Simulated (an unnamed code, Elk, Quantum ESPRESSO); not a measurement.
# Fitting the LDA energy curve of TiAl

```xyz
2
Lattice="3.1791 0.0000 0.0000 0.0000 3.1791 0.0000 0.0000 0.0000 3.1791" Properties=species:S:1:pos:R:3 pbc="T T T"
Ti    0.0000    0.0000    0.0000
Al    1.5895    1.5895    1.5895
```

The cell comes from a database or a generator and needn't be the stable form of this composition.

The cell was scaled at fixed shape and fractions and run with Quantum ESPRESSO, GBRV 1.5 LDA, cutoff 612 eV; LDA, k mesh 8 × 8 × 8 on the cell of 2 atoms, fermi-dirac occupations of 0.05 eV, no spin polarisation, no spin-orbit coupling. Energies are those that the program minimises, any entropy of the smearing included. For a metal such a mesh isn't converged to the digits shown.

```tsv
V (Å³/atom)	energy over the lowest row (meV/atom)
15.1007	0.00
15.4219	0.05
15.7432	5.07
16.0645	?
16.3858	28.27
16.7071	45.60
17.0284	66.20
```

**Question.** Fit the third-order Birch-Murnaghan form, give V0, B0 and B′, and predict the energy left open.

**Answer.** With y = (V0/V)^(2/3), E = E0 + (9 V0 B0/16) [(y - 1)³ B′ + (y - 1)² (6 - 4y)]. Least squares through the rows shown give V0 = 15.2580 Å³/atom, E0 = -0.64 meV, B0 = 125.1 GPa (1 eV/Å³ = 160.218 GPa) and B′ = 3.96, with a largest miss of 0.01 meV. At V = 16.0645 the form with these constants gives 14.64 meV; the run gave 14.62 meV an atom. Other set-ups at this level, from all their volumes (Å³/atom, GPa): Elk, all-electron APW+lo, large basis: V0 15.256, B0 125.3; the unnamed code, all-electron LAPW, scalar-relativistic: V0 15.254, B0 125.2.

The open energy lies inside the sampled range, so its close reproduction shows a smooth curve and good interpolation, but is no test of extrapolation. The minimum falls between the two smallest volumes, leaving a single row on the compressed side; B′ therefore rests mainly on the expanded branch and is less secure than V0 or B0. Its positive value reflects the usual anharmonicity: on expansion, Ti d–Al sp overlap and metallic cohesion weaken, while compression raises the kinetic energy and the Pauli repulsion ever more steeply. The close agreement with both all-electron results suggests that the pseudopotential adds little error to V0 or B0. It doesn't validate the functional, since LDA typically overbinds such metals and probably gives too small a volume and too stiff a lattice for this structure. The familiar γ phase of TiAl is a tetragonal ordering on a face-centred lattice, linked to this CsCl-type cell by a Bain strain; a positive bulk modulus says nothing about resistance to that distortion.

Wall-clock times with 2 atoms in the input: LDA equation of state in the unnamed code, 99 s on one thread of Intel Xeon at 2.5 GHz (Skylake/Cascade Lake). Each time covers all that its run computed. The hosts were shared, and the unnamed code was a development build. The version of Quantum ESPRESSO was 7.5.
